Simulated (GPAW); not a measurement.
# SrO (Fm-3m) in GPAW: further runs, part 2 of 2

GPAW 26.7.0.

**5. One-shot levels of the hybrid HSE06, LDA**

Contents of run.py:

```python
import numpy as np
import spglib
from ase import Atoms
from ase.dft.bandgap import bandgap
from ase.io import read, write
from ase.units import GPa
from gpaw import GPAW, PW
from gpaw.hybrids import NonSelfConsistentHybridXCCalculator
from gpaw.hybrids.energy import non_self_consistent_energy

atoms = read('SrO.cif')
cell, positions, numbers = spglib.find_primitive(
    (atoms.cell[:], atoms.get_scaled_positions(), atoms.numbers), symprec=1e-4)
atoms = Atoms(numbers, cell=cell, scaled_positions=positions, pbc=True)

calc = GPAW(mode=PW(600),
            xc='LDA',
            kpts={'size': (6, 6, 6), 'gamma': True},
            occupations={'name': 'fermi-dirac', 'width': 0.05},
            nbands=18,
            convergence={'density': 1e-05, 'energy': 1e-05, 'bands': 14, 'eigenstates': 1e-07},
            maxiter=150,
            txt='gpaw.txt')
atoms.calc = calc
energy = atoms.get_potential_energy()
forces = atoms.get_forces()
stress = atoms.get_stress()
calc.write('gs.gpw')
write('result.traj', atoms)
print(f'Energy: {energy:.6f} eV')
print('Forces (eV/A):')
print(forces.round(4))
print('Stress (GPa):', (stress / GPa).round(3))
print('Fermi level:', round(calc.get_fermi_level(), 4), 'eV')
print(f'Gap: {bandgap(calc)[0]:.4f} eV, direct: {bandgap(calc, direct=True)[0]:.4f} eV')

for xc in ['HSE06', 'YS-PBE0', 'EXX']:
    e = non_self_consistent_energy(calc, xc).sum()
    print(f'{xc} energy on these orbitals: {e:.6f} eV')
    nsc = NonSelfConsistentHybridXCCalculator.from_dft_calculation(
        calc.dft, xc, log=f'levels-{xc}.txt')
    dft_skn, hyb_skn = nsc.calculate(calc.dft.ibzwfs, 0, 14)
    np.savetxt(f'levels-{xc}.dat', hyb_skn.reshape((-1, hyb_skn.shape[-1])), fmt='%.4f')
```

SrO.cif is that of step 3.

Potentials or basis: the program's PAW data sets (release 1.2.1) made for this functional, pw.

Command:

```
> OMP_NUM_THREADS=1 python run.py
```

gpaw.txt:

```text
__  _  _
 | _ |_)|_||  |
 |__||  | ||/\| - 26.7.0

Input parameters:
  mode=PW(ecut=600.0),
  convergence={'density': 1e-05, 'energy': 1e-05, 'bands': 14, 'eigenstates': 1e-07},
  kpts=MonkhorstPack(size=(6, 6, 6), gamma=True),
  maxiter=150,
  nbands=18,
  occupations=Occupations(name='fermi-dirac', width=0.05),
  xc=XC(name='LDA')

Diagonalizing LCAO Hamiltonian
Converting LCAO to pw mode

               Sr

       O

Atoms  # Å, Bohr magnetons
|   | symbol |        x |        y |        z |    initial magnetic moments |
|---|--------|----------|----------|----------|-----------------------------|
| 0 |     Sr | 2.566300 | 2.566300 | 2.566300 | ( 0.0000,  0.0000,  0.0000) |
| 1 |      O | 0.000000 | 0.000000 | 0.000000 | ( 0.0000,  0.0000,  0.0000) |

Unit cell  # Å
| periodic |        x |        y |        z |  lengths |    angles |
|----------|----------|----------|----------|----------|-----------|
|      yes | 0.000000 | 2.566300 | 2.566300 | 3.629296 | 60.000000 |
[... 205 lines left out ...]
  Coulomb:         -10.161340
  Zero:             -0.207278
  External:          0.000000
  Xc:              -15.829768
  Entropy:          -0.000000
  Spinorbit:         0.000000
  ----------------------------
  Free energy:     -13.572401
  Extrapolated:    -13.572401

dipole moment: (-14.392295, -14.392295, -14.392295)  # |e|*Ang

Fermi level: 5.754
Eigenvalues  # (at kpt = [0.000, 0.000, 0.000])
| band index |      eig [eV] | occ [0-2] |
|------------|---------------|-----------|
|          0 |       -27.308 |     2.000 |
|          1 |        -9.998 |     2.000 |
|          2 |        -8.979 |     2.000 |
|          3 |        -8.979 |     2.000 |
|          4 |        -8.979 |     2.000 |
|          5 |         4.740 |     2.000 |
[... 8 lines left out ...]
|         14 |        16.977 |     0.000 |
|         15 |        27.828 |     0.000 |
|        ... |               |           |
|         17 |        27.828 |     0.000 |

Gap: 3.201 eV
Transition (v -> c):
  (s=0, k=0, n=7, [0.00, 0.00, 0.00]) -> (s=0, k=12, n=8, [0.50, 0.50, 0.00])
Direct/indirect transitions are different
Direct gap: 3.273 eV
Transition at: (s=0, k=12, n=7, [0.50, 0.50, 0.00])

Forces  # eV/Ang
|        x |        y |        z |
|----------|----------|----------|
|  0.00000 | -0.00000 | -0.00000 |  # Sr   0
| -0.00000 |  0.00000 |  0.00000 |  # O    1

Stress tensor  # eV/Ang^3
|        x |        y |        z |
|----------|----------|----------|
| 0.037646 | 0.000000 | 0.000000 |
| 0.000000 | 0.037646 | 0.000000 |
| 0.000000 | 0.000000 | 0.037646 |

# Writing to gs.gpw (mode='')
```

levels-HSE06.txt:

```text
IBZ(<points: 16, symmetries: 48>)
Occupied bands: 8
Calculating eigenvalues:
  k-points: 16
  Bands: 0-13 (inclusive)
HSE06-eigenvalue shifts:
  min: -2.926 eV
  ave: -0.418 eV
  max: 1.343 eV
```

Results:

- Free energy: -13.5724 eV
- Pressure: -6.0 GPa
- Band gap on the k mesh: 3.20 eV, indirect (least direct gap 3.27 eV)
- Band gap of the one-shot hybrid: 5.25 eV
- Direct band gap of the one-shot hybrid: 5.31 eV

Levels at points of the mesh, in eV from the valence-band top:
```
           k point  band 5  band 6  band 7  band 8  band 9  band 10  band 11  band 12
(0.00, 0.00, 0.00)  -13.72    0.00    0.00    0.00    3.85     6.20     6.20     6.20
(0.50, 0.50, 0.00)  -14.11   -0.40   -0.07   -0.07    3.20     7.86    10.16    10.31
(0.50, 0.50, 0.50)  -12.45   -2.22   -1.12   -1.12    6.53     8.25     8.91     8.91
```

Band gaps from one-shot exact exchange on these states (eV): hse06 5.25, ys_pbe0 6.26, hf 13.40

Caveat: the k mesh is coarse; the cutoff is short for stress and forces, so pressures can be off by a GPa or more; energy and the plain gap are those of the semilocal run; the hybrids' values are one shot on its orbitals and mesh.

**6. Band structure, PBE, spin-orbit coupling, no magnetisation**

Contents of run.py:

```python
import numpy as np
from ase.dft.bandgap import bandgap
from ase.io import read, write
from ase.units import GPa
from gpaw import GPAW, PW
from gpaw.spinorbit import soc_eigenstates

atoms = read('POSCAR')

calc = GPAW(mode=PW(800),
            xc='PBE',
            kpts={'size': (7, 7, 7), 'gamma': True},
            occupations={'name': 'fermi-dirac', 'width': 0.05},
            nbands=16,
            convergence={'density': 1e-05, 'energy': 1e-05},
            maxiter=150,
            txt='gpaw.txt')
atoms.calc = calc
energy = atoms.get_potential_energy()
forces = atoms.get_forces()
stress = atoms.get_stress()
calc.write('gs.gpw')
write('result.traj', atoms)
print(f'Energy: {energy:.6f} eV')
print('Forces (eV/A):')
print(forces.round(4))
print('Stress (GPa):', (stress / GPa).round(3))
print('Fermi level:', round(calc.get_fermi_level(), 4), 'eV')
print(f'Gap: {bandgap(calc)[0]:.4f} eV, direct: {bandgap(calc, direct=True)[0]:.4f} eV')

path = atoms.cell.bandpath('GXWKGLUWLK,UX', npoints=60, eps=1e-4)
bs_calc = calc.fixed_density(kpts=path, symmetry='off', nbands=26,
                             convergence={'bands': 'CBM+6.0', 'eigenstates': 1e-6}, txt='bands.txt')
bs = bs_calc.band_structure()
bs.write('bs.json')
print(f'Gap on the path: {bandgap(bs_calc)[0]:.4f} eV')

soc = soc_eigenstates(bs_calc, theta=0, phi=0)
np.savetxt('soc_bands.dat', soc.eigenvalues(), fmt='%.4f')
mesh = soc_eigenstates('gs.gpw', theta=0, phi=0)
np.savetxt('soc_mesh.dat', mesh.eigenvalues(), fmt='%.4f')
print('Fermi level with spin-orbit coupling:', round(mesh.fermi_level, 4), 'eV')
```

Contents of POSCAR:

```
SrO
1.0
    0.0000000000      2.5663000000      2.5663000000
    2.5663000000      0.0000000000      2.5663000000
    2.5663000000      2.5663000000      0.0000000000
Sr O
1 1
Direct
    0.5000000000      0.5000000000      0.5000000000
    0.0000000000      0.0000000000      0.0000000000
```

Potentials or basis: GPAW PAW data sets (gpaw-data 1.2.1), pw.

Command:

```
> OMP_NUM_THREADS=1 python run.py
```

Results (log left out):

- Free energy: -12.2911 eV
- Pressure: 3.8 GPa
- Band gap on the k mesh: 3.43 eV, indirect (least direct gap 3.50 eV)
- Band gap along the path: 3.34 eV, indirect (least direct gap 3.39 eV)

Levels at the corners of the path, in eV from the valence-band top:
```tsv
point	band 12	band 13	band 14	band 15	band 16	band 17	band 18	band 19	band 20	band 21
Γ	-0.06	0.00	0.00	0.00	0.00	4.04	4.04	6.27	6.27	6.27
X	-0.43	-0.13	-0.13	-0.05	-0.05	3.34	3.34	7.89	7.89	10.27
W	-1.12	-0.47	-0.47	-0.38	-0.38	6.06	6.06	6.06	6.06	8.70
K	-0.95	-0.57	-0.57	-0.45	-0.45	4.83	4.83	7.95	7.95	8.82
Γ	-0.06	0.00	0.00	0.00	0.00	4.04	4.04	6.27	6.27	6.27
L	-2.16	-1.12	-1.12	-1.11	-1.11	6.61	6.61	8.43	8.43	8.90
U	-0.95	-0.57	-0.57	-0.45	-0.45	4.83	4.83	7.95	7.95	8.82
W	-1.12	-0.47	-0.47	-0.38	-0.38	6.06	6.06	6.06	6.06	8.70
L	-2.16	-1.12	-1.12	-1.11	-1.11	6.61	6.61	8.43	8.43	8.90
K	-0.95	-0.57	-0.57	-0.45	-0.45	4.83	4.83	7.95	7.95	8.82
U	-0.95	-0.57	-0.57	-0.45	-0.45	4.83	4.83	7.95	7.95	8.82
X	-0.43	-0.13	-0.13	-0.05	-0.05	3.34	3.34	7.89	7.89	10.27
```

Caveat: spin-orbit coupling was added after a scalar SCF, so levels and gaps hold it while energy, forces, pressure and moments don't; this program's spin-orbit splittings come out too wide for heavy elements; the mesh misses the band edges, which the band path finds closer together. Expect the measured gap to be larger: semilocal functionals such as PBE lack the derivative discontinuity.

**7. Overview**

| task | level | potentials or basis | spin | k mesh | cutoff (eV) | band path | band points | hybrids on these orbitals | oneshot functional | spin axis theta (degrees) | gap on the mesh (eV) | pressure (GPa) |
| --- | --- | --- | --- | --- | --- | --- | --- | --- | --- | --- | --- | --- |
| equation of state | vdW-DF | GPAW PAW data sets (gpaw-data 1.2.1), pw | off | 7 × 7 × 7 | 800 | - | - | - | - | - | - | - |
| equation of state | r2SCAN | GPAW PAW data sets (gpaw-data 1.2.1), pw | off | 7 × 7 × 7 | 800 | - | - | - | - | - | - | - |
| band structure | LDA | PAW data sets generated in the run's folder for this functional, pw | off | 7 × 7 × 7 | 800 | GXWKGLUWLK,UX | 80 | - | - | - | 3.30 | -3.2 |
| one-shot levels of the hybrid HSE06 | LDA | the program's PAW data sets (release 1.2.1) made for this functional, pw | off | 6 × 6 × 6 | 600 | - | - | ["HSE06", "YS-PBE0", "EXX"] | HSE06 | - | 3.20 | -6.0 |
| band structure | PBE | GPAW PAW data sets (gpaw-data 1.2.1), pw | SOC, no magnetisation | 7 × 7 × 7 | 800 | GXWKGLUWLK,UX | 60 | - | - | 0 | 3.43 | 3.8 |

Alike in all rows: cell as given; smearing fermi-dirac 0.05 eV.

Caveats: the PAW data sets were made with another functional, which shifts forces and pressure a little (some runs); the mesh misses the band edges, which the band path finds closer together (some runs); the cutoff is short for stress and forces, so pressures can be off by a GPa or more (some runs); energy and the plain gap are those of the semilocal run (some runs); the hybrids' values are one shot on its orbitals and mesh (some runs).

Total energies depend on the potentials used, so only differences within one code and one set of settings carry meaning.
